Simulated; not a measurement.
**In2Pt under compression and expansion**

```yaml
crystal:
  lattice:
    - [0.00000, 3.18200, 3.18200]
    - [3.18200, 0.00000, 3.18200]
    - [3.18200, 3.18200, 0.00000]
  atoms:
    - { symbol: In, position: [0.25000, 0.25000, 0.25000] }
    - { symbol: In, position: [0.75000, 0.75000, 0.75000] }
    - { symbol: Pt, position: [0.00000, 0.00000, 0.00000] }
```

Conventional cell: a = 6.364 Å, b = 6.364 Å, c = 6.364 Å, α = 90.00°, β = 90.00°, γ = 90.00°. Around In (atom 1) lie 4 Pt at 2.76 Å. Around Pt (atom 3) lie 8 In at 2.76 Å.

The cell is COD entry 9009697, as deposited and not checked against the literature; nothing was relaxed.

No spin–orbit coupling, which matters for the heavy atoms here.

Methods: DFT, PBEsol, all-electron LAPW, scalar-relativistic; DFT, PBEsol, PAW with the program's default frozen-core files, scalar-relativistic.

For LAPW: a Γ-centred 11×11×11 k mesh, Fermi–Dirac smearing of 0.08 eV, basis error target 1 meV/atom, no spin polarisation. PAW takes a cutoff of 420 eV at this cell (files made with PBE, cores remade for this functional). The runs share mesh, smearing and spin set-up. Plane-wave (PAW) pressures include the program's estimate of the Pulay term.

The cell above is scaled evenly, with fractional coordinates and shape held.

```
V/V(cell)  V (Å³/atom)  P, LAPW (GPa)  P, PAW (GPa)
   0.9400       20.190           8.53          8.52
   0.9600       20.620           5.52          5.51
   0.9800       21.049           2.86          2.85
   0.9900       21.264              ?             ?
   1.0000       21.479           0.51          0.50
   1.0100       21.694          -0.56         -0.57
   1.0200       21.908          -1.56         -1.57
   1.0400       22.338          -3.38         -3.40
   1.0600       22.767          -4.98         -5.00
```

(1) Fill in the row V/V(cell) = 0.9900.

(2) What do Birch–Murnaghan fits to the pressures give?

## Answers

(1) P, LAPW (GPa) = 1.65, P, PAW (GPa) = 1.63.

(2) LAPW: V0 = 21.58 Å³/atom, B0 = 107 GPa, B0′ = 5.3; PAW: V0 = 21.58 Å³/atom, B0 = 107 GPa, B0′ = 5.3.

Run times: 18 timed runs behind this (inputs of 3 atoms) needed 4.1 to 41 s of wall time each (median 26 s), on one thread of Intel Xeon 6975P-C (Granite Rapids). Launch command: `dft run input.yaml --threads 1 --pin off --max-ram 4096MiB --backend cpu --events-out ev --progress --plain --runs-dir out`. The hosts were shared with other jobs. The program was a development build.
